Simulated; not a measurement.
**Debugging a calculation of Co₃W**

The input below was meant for crystalline Co₃W, with PBE, plane waves and PAW.

```yaml
crystal:
  lattice:
    - [5.1199999708, 0.0, 0.0]
    - [-2.5599999854, 4.4340500421, 0.0]
    - [0.0, 0.0, 4.12]
  atoms:
    - { symbol: Co, position: [0.833, 0.666, 0.25], spin: 0.44 }
    - { symbol: Co, position: [0.167, 0.833, 0.75], spin: 0.44 }
    - { symbol: Co, position: [0.334, 0.167, 0.25], spin: 0.44 }
    - { symbol: Co, position: [0.167, 0.334, 0.75], spin: 0.44 }
    - { symbol: Co, position: [0.3333333333, 0.6666666667, 0.25], spin: 0.44 }
    - { symbol: Co, position: [0.666, 0.833, 0.75], spin: 0.44 }
    - { symbol: W, position: [0.833, 0.167, 0.25], spin: -0.15 }
    - { symbol: W, position: [0.6666666667, 0.3333333333, 0.75], spin: -0.15 }
basis:
  ecutwfc: 420
kpoints:
  mp_grid: { grid: [12, 12, 10] }
hamiltonian:
  xc: pbe
scf:
  occupations: { method: gaussian, width: 0.1 }
  max_iter: 74
output:
  forces: true
  stress: true
  eigenvalues: true
  populations: true
magnetization:
  spin_polarized: true
```

Command:

```bash
dft run input.yaml --threads 2 --pin off --max-ram 5120MiB --backend cpu --events-out ev --progress --plain --runs-dir out
```

Output, shortened (HF is the Harris–Foulkes energy, dr2 the density residual in eV):

```text
Pseudopotential: Co, paw, valence charge 17, recommended cutoff 420 eV (normal)
Pseudopotential: W, paw, valence charge 14, recommended cutoff 420 eV (normal)
Crystal: 8 atoms, lattice volume = 93.534 Å³
Basis set: ecut = 420 eV, 1843 PW (Γ), exchange–correlation on 72×72×60 points (8 copies of the dense FFT grid, shifted against one another)
Bands: 80, of which v1, the nominal top of the filled ones, is band 65 counted from 1 (64 counted from 0)
Symmetry: 4 space group operations
Space group: Amm2 (ITA 38), of the structure as read, at distance tolerance 4.5e-5 Å
k-points: 258 of 1440 (time reversal used)
Initial density: superposition of atomic densities
Starting moments: Σ|m| = 2.94 μB on 8 of 8 sites
SCF iter   1: HF=-51522.968593 eV  Δρ=9.36e-2 (↑5.09e-2 ↓9.36e-2) dr2=8.07e0  dr2_m=1.78e0  M=3.232 μB ∫|m|=3.781 μB
spin=Collinear: Kerker preconditioning applied to the charge; magnetization (m = ρ↑ − ρ↓) channel mixes plain (no charge-response kernel on spin).
SCF iter   2: HF=-51520.412977 eV  Δρ=5.52e-2 (↑4.52e-2 ↓5.52e-2) dr2=1.14e0  dr2_m=1.90e0  M=3.822 μB ∫|m|=4.534 μB
SCF iter   3: HF=-51522.681142 eV  Δρ=4.00e-2 (↑4.00e-2 ↓3.03e-2) dr2=9.75e-1  dr2_m=8.85e-1  M=3.945 μB ∫|m|=4.778 μB
SCF iter   4: HF=-51525.459373 eV  Δρ=2.21e-2 (↑2.21e-2 ↓1.25e-2) dr2=1.07e0  dr2_m=2.85e-2  M=3.933 μB ∫|m|=4.962 μB
   ...
SCF iter  15: HF=-51525.440568 eV  Δρ=5.06e-6 (↑2.38e-6 ↓5.06e-6) dr2=2.97e-8  dr2_m=1.80e-9  M=3.956 μB ∫|m|=5.076 μB
SCF iter  16: HF=-51525.440568 eV  Δρ=3.11e-6 (↑1.70e-6 ↓3.11e-6) dr2=1.42e-8  dr2_m=5.71e-10  M=3.956 μB ∫|m|=5.076 μB
SCF iter  17: F=-51525.440568 eV  HF=-51525.440568 eV  Δρ=4.69e-6 (↑2.42e-6 ↓4.69e-6) dr2=4.27e-8  dr2_m=1.41e-9  M=3.956 μB ∫|m|=5.076 μB
SCF 1 converged in 17 iterations: F = -51525.440568 eV  dr2 = 4.27e-8
SCF converged after 17 iterations
Magnetization: 3.9562 μB (66.9781 up, 63.0219 down)
Absolute magnetization: 5.0781 μB (∫|ρ↑−ρ↓|, with the PAW one-centre terms)
Per-site moments (μB) at R_I (Å): [(0.4982, 1.0451), (1.2452, 1.0451), (0.4982, 1.0451), (0.4965, 1.0451), (1.2437, 1.0451), (0.4965, 1.0451), (-0.0985, 1.0451), (-0.0988, 1.0451)]
Free energy (F): -51525.440568 eV
E sigma→0 (E₀):  -51525.423708 eV
Entropy (-TS):   -0.033721 eV (-4.215 meV/atom)
Fermi energy:    20.622342 eV
--- Forces (eV/Å), atoms counted from 1 ---
  atom   1  Co     0.35868394     0.65306066     0.00000000
  atom   2  Co     0.08836189    -0.05101576     0.00000000
  atom   3  Co    -0.38622515    -0.63715973     0.00000000
  atom   4  Co     0.31969450     0.57249233     0.00000000
  atom   5  Co    -0.11458691     0.06615678     0.00000000
  atom   6  Co    -0.33594565    -0.56310973     0.00000000
  atom   7  W      2.29235608    -1.32349240     0.00000000
  atom   8  W     -2.22234830     1.28307339     0.00000000
--- Stress (GPa, compression-positive) ---
        8.239783      -3.524129       0.000000
       -3.524129       4.170469       0.000000
        0.000000       0.000000       9.401738
  P = ⅓ Tr σ = 7.2707 GPa (72.707 kbar)
```

Task: The run finished without an error. What is wrong all the same?

Result: The fault is two atoms' positions swapped. Two unlike atoms sit on each other's sites. The cure is the atoms on their own sites.

Mended input, as a difference (which also takes the iteration limit of the reference run):

```diff
 crystal:
   atoms:
-    - { symbol: Co, position: [0.3333333333, 0.6666666667, 0.25], spin: 0.44 }
+    - { symbol: Co, position: [0.833, 0.167, 0.25], spin: 0.44 }
-    - { symbol: W, position: [0.833, 0.167, 0.25], spin: -0.15 }
+    - { symbol: W, position: [0.3333333333, 0.6666666667, 0.25], spin: -0.15 }
 scf:
-  max_iter: 74
```

The mended run converges, with a pressure of -1.74 GPa, a largest force of 0.767 eV/Å, no gap, site moments (μB) Co +0.40 (×6), W -0.14 (×2). The faulty run's energy lay 219 meV per atom higher.

The mended run took 4.2 min on 2 threads of Intel(R) Xeon(R) Processor @ 2.50GHz (Skylake/Cascade Lake), on a shared host, peak memory 1.4 GiB.